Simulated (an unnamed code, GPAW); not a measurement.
This is a calculation of AsP for GPAW 26.7.0 (ASE script). The cell comes from a database or a generator and needn't be the stable form of this composition.

run.py

```python
from ase.dft.bandgap import bandgap
from ase.io import read, write
from ase.units import GPa
from gpaw import GPAW, PW, setup_paths

setup_paths.insert(0, '.')

atoms = read('POSCAR')

calc = GPAW(mode=PW(600),
            xc='PBEsol',
            kpts={'size': (9, 9, 9), 'gamma': True},
            occupations={'name': 'methfessel-paxton', 'order': 0, 'width': 0.02},
            nbands=13,
            convergence={'density': 1e-05, 'energy': 1e-05},
            maxiter=150,
            txt='gpaw.txt')
atoms.calc = calc
energy = atoms.get_potential_energy()
forces = atoms.get_forces()
stress = atoms.get_stress()
calc.write('gs.gpw')
write('result.traj', atoms)
print(f'Energy: {energy:.6f} eV')
print('Forces (eV/A):')
print(forces.round(4))
print('Stress (GPa):', (stress / GPa).round(3))
print('Fermi level:', round(calc.get_fermi_level(), 4), 'eV')
print(f'Gap: {bandgap(calc)[0]:.4f} eV, direct: {bandgap(calc, direct=True)[0]:.4f} eV')
```

The input POSCAR:

```
AsP
1.0
    1.8426322155      1.0638442056      3.3262746275
   -1.8426322155      1.0638442056      3.3262746275
    0.0000000000     -2.1276884113      3.3262746275
As P
1 1
Direct
    0.7725230000      0.7725230000      0.7725230000
    0.2274770000      0.2274770000      0.2274770000
```

Potentials or basis: PAW data sets generated in the run's folder for this functional, pw.

Run with:

```console
$ gpaw-setup -f PBEsol As P
$ OMP_NUM_THREADS=1 python run.py
```

Q: What does the same run look like in the unnamed code? Potentials or basis there: all-electron LAPW, scalar-relativistic.

A: As run (cutoffs and basis follow the program's own potentials, and thresholds, step limits or extra output files can differ):

File input.yaml:

```yaml
crystal:
  lattice:
    - [1.8426322155, 1.0638442056, 3.3262746275]
    - [-1.8426322155, 1.0638442056, 3.3262746275]
    - [0.0, -2.1276884113, 3.3262746275]
  atoms:
    - { symbol: As, position: [0.772523, 0.772523, 0.772523] }
    - { symbol: P, position: [0.227477, 0.227477, 0.227477] }
kpoints:
  mp_grid: { grid: [9, 9, 9] }
scf:
  occupations: { method: gaussian, width: 0.02 }
hamiltonian:
  xc: pbesol
  pseudopotentials: { kind: all_electron, lapw: { basis_error: 0.001 } }
output:
  forces: true
  stress: true
  eigenvalues: true
```

Potentials or basis: all-electron LAPW, scalar-relativistic.

Launch:

```sh
$ dft run input.yaml --threads 1 --pin off --max-ram 3072MiB --backend cpu --events-out ev --progress --plain --runs-dir out
```

Both were run:

|  | GPAW | unnamed code |
| --- | --- | --- |
| Pressure | -3.5 GPa | -3.7 GPa |

Where the unnamed code's input types no cutoff or centring, it takes its own default and a Γ-centred mesh.

Pressure is positive in compression.

Wall times with 2 atoms in the input: PBEsol single point in the unnamed code, 24 s on one thread of Intel Xeon at 2.7 GHz. The times give a sense of scale. The hosts were shared with other jobs. The unnamed code was a development build.
